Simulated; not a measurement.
**LaF3**

Level of theory: DFT, PBE, scalar-relativistic, no spin polarisation; plane waves to 420 eV with PAW datasets, 12×12×12 k-mesh, Gaussian smearing of 0.05 eV; PAW files: the program's generated set soft_1.

```cif
data_structure
_symmetry_space_group_name_H-M 'P 1'
_symmetry_Int_Tables_number 1
_cell_length_a 4.3241
_cell_length_b 4.3241
_cell_length_c 4.3241
_cell_angle_alpha 126.580
_cell_angle_beta 126.580
_cell_angle_gamma 78.937
_cell_volume 50.44
loop_
_atom_site_label
_atom_site_type_symbol
_atom_site_fract_x
_atom_site_fract_y
_atom_site_fract_z
_atom_site_occupancy
La1 La 0.00000 0.00000 0.00000 1
F1 F 0.25000 0.75000 0.50000 1
F2 F 0.75000 0.25000 0.50000 1
F3 F 0.50000 0.50000 0.00000 1
```

The chain of runs began from a cell from COD that may be a prediction, expanded in volume.

Path: Γ–X–P–N–Γ–M–S | S0–Γ | X–R | G–M, with Γ = (0.000, 0.000, 0.000), X = (0.000, 0.000, 0.500), P = (0.250, 0.250, 0.250), N = (0.000, 0.500, 0.000), M = (0.500, 0.500, -0.500), S = (0.335, 0.665, -0.335), S0 = (-0.335, 0.335, 0.335), R = (-0.170, 0.170, 0.500), G = (0.500, 0.500, -0.170) in reciprocal vectors of the calculation's cell.

Problem. Is it a metal or an insulator, and if it has a gap, where are the band edges on this path?

Solution. An insulator with a gap of 4.86 eV on the path, the valence band topping at X and the conduction band bottoming at X; the smallest direct gap is 4.86 eV.

Bands as a text map, energy in eV from the Fermi level (dashes), each leg drawn with the same width:
```
  5.57 |******      **   ** **********   *****       *  ****         **   ***
  5.14 |**   **   **    ** ****   *******         *****  ***    *******      
  4.71 |   ** **********       **      *        *****  *    ****       **    
  4.29 |  *                      *      *    *** *      *                **  
  3.86 | *                        *   *******  **        *              *  **
  3.43 |*                          ***    *  **           **             **  
  3.00 |*********************************************************************
  2.57 |*********************************************************************
  2.14 |                                                                     
  1.71 |                                                                     
  1.29 |                                                                     
  0.86 |                                                                     
  0.43 |                                                                     
  0.00 |---------------------------------------------------------------------
 -0.43 |                                                                     
 -0.86 |                                                                     
 -1.29 |                                                                     
 -1.71 |                                                                     
 -2.14 |                                                                     
 -2.57 |*******************************           *********************      
 -3.00 |************** ***      *********************************************
 -3.43 |  *   ********************       ** *************   ***************  
 -3.86 |   ****************              **                 ***************  
 -4.29 | *****           **********   ***  ***************       *****   ****
 -4.71 |*** ********* ****************   ************ * *********************
 -5.14 |** ***************  ****   *********************  *************  ****
 -5.57 |  *******        **********  ***********     *****  *****         ***
 -6.00 |*** ** ****      **************         *****  *******************   
        Γ      X      P      N      Γ      M      SS       ΓX      RG       M
```

Formal charges La³⁺, F⁻ balance and leave closed shells on every ion, so a band insulator is expected, and the gap is 4.86 eV.

Within 0.6 eV of the edges the projected states are 98 % F 2p at the top of the valence band and 98 % La 4f at the bottom of the conduction band. The gap runs from the anion's p states to empty La levels; semilocal functionals put empty 4f levels too low, so in the real crystal the edge is more likely La 5d.

Run time: 53 s on 2 threads of Arm Neoverse N1 (shared host), peak memory 0.63 GiB.

Semilocal functionals underestimate band gaps, commonly by a third or more. For elements this heavy, spin–orbit coupling would shift levels and gaps; it isn't included here.
